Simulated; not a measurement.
Input, command and steps of a relaxation.

```yaml
crystal:
  lattice:
    - [-3.0125629763, 3.0125629763, 5.0529644887]
    - [3.0125629763, -3.0125629763, 5.0529644887]
    - [3.0125629763, 3.0125629763, -5.0529644887]
  atoms:
    - { symbol: Zn, position: [0.0, 0.0, 0.0] }
    - { symbol: Zn, position: [0.75, 0.25, 0.5] }
    - { symbol: Cl, position: [0.375, 0.3305809765, 0.4555809765] }
    - { symbol: Cl, position: [0.6694190235, 0.125, 0.0444190235] }
    - { symbol: Cl, position: [0.875, 0.9194190235, 0.5444190235] }
    - { symbol: Cl, position: [0.0805809765, 0.625, -0.0444190235] }
basis:
  ecutwfc: 420
kpoints:
  mp_grid: { grid: [6, 6, 6] }
hamiltonian:
  xc: pbe
scf:
  occupations: { method: gaussian, width: 0.02 }
output:
  forces: true
  stress: true
  eigenvalues: true
relax:
  adjacent_minimum: "off"
  f_tol: 0.01
  max_steps: 30
  cell: { stress_tol: 0.1, fix: [volume] }
```

```bash
dft run input.yaml --threads 1 --pin off --max-ram 2560MiB --backend cpu --events-out ev --progress --plain --runs-dir out
```

Level of theory: DFT PBE, scalar-relativistic, plane waves, PAW.

The volume is held at 1.06 times that of the relaxed cell.

Of 4 frames 3 are shown, positions in Å and forces in eV/Å; the SCF threshold varies from step to step. Steps run on the plane waves of an earlier cell, with a Pulay correction in the pressure. The basis is chosen afresh for the last frame, the zero of the energies, and at times for earlier ones too; energy and pressure step there, also at an unchanged geometry.

```xyz
6
Lattice="-3.0126 3.0126 5.0530 3.0126 -3.0126 5.0530 3.0126 3.0126 -5.0530" Properties=species:S:1:pos:R:3:forces:R:3 pbc="T T T" step=1 free_energy_over_end_meV_per_atom=2.14 pressure_GPa=-1.04
Zn    0.0000    0.0000    0.0000    0.0000    0.0000    0.0000
Zn    0.0000    3.0126    2.5265    0.0000    0.0000    0.0000
Cl    1.2387    1.5063    1.2632   -0.1693    0.0000    0.0000
Cl   -1.5063    1.7739    3.7897    0.0000    0.1693    0.0000
Cl    1.7739    1.5063    6.3162    0.1693    0.0000    0.0000
Cl    1.5063   -1.7739    3.7897    0.0000   -0.1693    0.0000
6
Lattice="-3.0148 3.0148 5.0456 3.0148 -3.0148 5.0456 3.0148 3.0148 -5.0456" Properties=species:S:1:pos:R:3:forces:R:3 pbc="T T T" step=2 free_energy_over_end_meV_per_atom=0.48 pressure_GPa=-0.63
Zn    0.0000    0.0000    0.0000    0.0000    0.0000    0.0000
Zn    0.0000    3.0148    2.5228    0.0000    0.0000    0.0000
Cl    1.2194    1.5074    1.2614   -0.0785    0.0000    0.0000
Cl   -1.5074    1.7954    3.7842    0.0000    0.0785    0.0000
Cl    1.7954    1.5074    6.3070    0.0785    0.0000    0.0000
Cl    1.5074   -1.7954    3.7842    0.0000   -0.0785    0.0000
6
Lattice="-3.0191 3.0191 5.0311 3.0191 -3.0191 5.0311 3.0191 3.0191 -5.0311" Properties=species:S:1:pos:R:3:forces:R:3 pbc="T T T" step=4 free_energy_over_end_meV_per_atom=0.00 pressure_GPa=-0.26
Zn    0.0000    0.0000    0.0000    0.0000    0.0000    0.0000
Zn    0.0000    3.0191    2.5156    0.0000    0.0000    0.0000
Cl    1.2027    1.5095    1.2578    0.0027    0.0000    0.0000
Cl   -1.5095    1.8164    3.7734    0.0000   -0.0027    0.0000
Cl    1.8164    1.5095    6.2889   -0.0027    0.0000    0.0000
Cl    1.5095   -1.8164    3.7734    0.0000    0.0027    0.0000
```

The PBE fixed-volume relaxation behind this (6 atoms in its input) needed 79 s on one thread (processor not recorded). The program was a development build.
